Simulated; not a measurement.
## How far is PAW off for TiRu?

```
Ti Ru
1.0
     3.06700    0.00000    0.00000
     0.00000    3.06700    0.00000
     0.00000    0.00000    3.06700
Ti Ru
1 1
Direct
  0.50000 0.50000 0.50000
  0.00000 0.00000 0.00000
```

Atoms are numbered in the order listed.

The geometry is COD entry 1527977, unchecked; take it as a test cell.

Levels of theory: DFT, PBEsol, PAW with the program's default frozen-core files, scalar-relativistic; DFT, PBEsol, all-electron LAPW, scalar-relativistic.

For PAW: a Γ-centred 12×12×12 k mesh, Fermi–Dirac smearing of 0.05 eV, cutoff 420 eV, no spin polarisation; the PAW files were made with PBE, and the program remakes their frozen cores for this functional. LAPW targets a basis error of 0.5 meV/atom. The runs share mesh, smearing and spin set-up. Plane-wave (PAW) pressures include the program's estimate of the Pulay term.

Stress and pressure are positive in compression.

Levels count from the Fermi level.

PAW results:

```tsv
quantity	PAW
pressure (GPa)	-4.58
highest filled level at X (eV)	-0.552
lowest empty level at X (eV)	0.638
highest filled level at R (eV)	-1.461
lowest empty level at R (eV)	0.546
highest filled level at Γ (eV)	-1.506
lowest empty level at Γ (eV)	1.498
```

Q: What does all-electron LAPW give for the same quantities?

A: 
```tsv
quantity	LAPW
pressure (GPa)	-4.62
highest filled level at X (eV)	-0.551
lowest empty level at X (eV)	0.638
highest filled level at R (eV)	-1.461
lowest empty level at R (eV)	0.548
highest filled level at Γ (eV)	-1.505
lowest empty level at Γ (eV)	1.501
```

Timing: of two timed runs behind this (inputs of 2 atoms), the shorter took 14 s of wall time and the longer 32 s, on one thread of Arm Neoverse V2. Launch command: `dft run input.yaml --threads 1 --pin off --max-ram 3072MiB --backend cpu --events-out ev --progress --plain --runs-dir out`. The hosts were shared, so the times are rough. The program was a development build.
